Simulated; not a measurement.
# PdPt: the effect of functional

PdPt:

```xyz
2
Lattice="1.3741 0.7933 4.5298 -1.3741 0.7933 4.5298 0.0000 -1.5867 4.5298" Properties=species:S:1:pos:R:3 pbc="T T T"
Pt    0.0000    0.0000    6.7946
Pd    0.0000    0.0000    0.0000
```

The cell comes from a database or a generator and needn't be the stable form of this composition.

The cell isn't the ideal one: volume scaled by 0.98.

Alike in all runs:

```yaml
Program: an electronic-structure code
Task: single point
Potentials_or_basis: built-in PAW
k_mesh: 11 × 11 × 11
Occupations: fermi-dirac, width 0.05 eV
Spin: no spin polarisation
```

| functional | cutoff | pressure (GPa) |
| --- | --- | --- |
| LDA | 420 eV (not typed: the program's choice for these potentials) | -6.8 |
| PBEsol | 420 eV (not typed: the program's choice for these potentials) | -1.2 |
| r2SCAN | 500 eV (not typed: the program's choice for these potentials) | ? |

Task: What does the run with functional r2SCAN give?

Result: Pressure 3.9 GPa.

Caveats: the PAW data sets come from PBE, with cores solved anew for the run's functional, which leaves a small shift of forces and pressure.

Runs at the PBE level aren't shown here.

Wall time of the runs with 2 atoms in the input: LDA single point, 3.7 s; PBEsol single point, 4.3 s; r2SCAN single point, 10 s. They ran on one thread of Intel Xeon at 2.3 GHz. This isn't a like-for-like benchmark. The hosts were shared, and the program was a development build.
